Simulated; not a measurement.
TiTe2: the effect of functional

The system is TiTe2.

```xyz
3
Lattice="3.7260 0.0000 0.0000 -1.8630 3.2268 0.0000 0.0000 0.0000 6.4102" Properties=species:S:1:pos:R:3 pbc="T T T"
Te    0.0000    2.1512    4.7256
Te    1.8630    1.0756    1.6846
Ti    0.0000    0.0000    0.0000
```

The cell isn't the ideal one: volume scaled by 0.96.

Alike in all runs:

```yaml
Program: an electronic-structure code
Task: single point
Potentials_or_basis: all-electron LAPW, scalar-relativistic
Cutoff: 229 eV (chosen from the basis error)
Basis_error_allowed: 0.002 eV/atom
k_mesh: 8 × 8 × 4
Occupations: fermi-dirac, width 0.05 eV
Spin: no spin polarisation
```

```csv
functional,pressure (GPa),largest force (eV/Å)
LDA,-1.6,0.03
PBEsol,?,?
r2SCAN,4.0,0.15
```

Task: What does the run with functional PBEsol give?

Result: Pressure 0.4 GPa; largest force 0.23 eV/Å.

Caveats: this functional lacks dispersion, which binds the layers, so the pressure and a relaxed spacing across them are unreliable (some runs).

Wall times with 3 atoms in the input: LDA single point, 7.1 s on 2 threads of Arm Neoverse V2; r2SCAN single point, 9.9 s on 2 threads of Arm Neoverse V2; PBEsol single point, 11 s on 2 threads of Arm Neoverse V1. Each time covers all that its run computed. The hosts were shared, and the program was a development build.
